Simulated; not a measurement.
TaP:

```
CELL_PARAMETERS angstrom
-1.66250 1.66250 5.70070
1.66250 -1.66250 5.70070
1.66250 1.66250 -5.70070
ATOMIC_POSITIONS crystal
Ta 0.74958 0.74958 0.00000
Ta 0.49958 0.99958 0.50000
P 0.16642 0.16642 0.00000
P 0.91642 0.41642 0.50000
```

The cell is a database's computed one.

Base run:

```yaml
Program: an electronic-structure code
Functional: LDA
Potentials_or_basis: built-in PAW
Cutoff: "420 eV (not typed: the program's choice for these potentials)"
k_mesh: 8 × 8 × 8
Occupations: fermi-dirac, width 0.05 eV
Spin: spin-orbit coupling, no magnetisation
```

Its results: band gap on the k mesh none (metal or under the smearing width); pressure -8.0 GPa; largest force 0.016 eV/Å.

Problem. The run is repeated on the same cell with these changes: functional from LDA to PBEsol. What comes out?

Solution. Band gap on the k mesh none (metal or under the smearing width); pressure -4.3 GPa; largest force 0.018 eV/Å.

PBEsol binds less tightly than LDA, so the same cell stands under more pressure.

Caveats: the PAW data sets come from PBE, with cores solved anew for the run's functional, which leaves a small shift of forces and pressure.

Wall-clock times with 4 atoms in the input: LDA band structure with spin-orbit coupling, 2.1 min; PBEsol band structure with spin-orbit coupling, 2.1 min. They ran on one thread of Intel Xeon at 2.3 GHz. The times give a sense of scale, and aren't a controlled comparison. The hosts were shared, and the program was a development build.
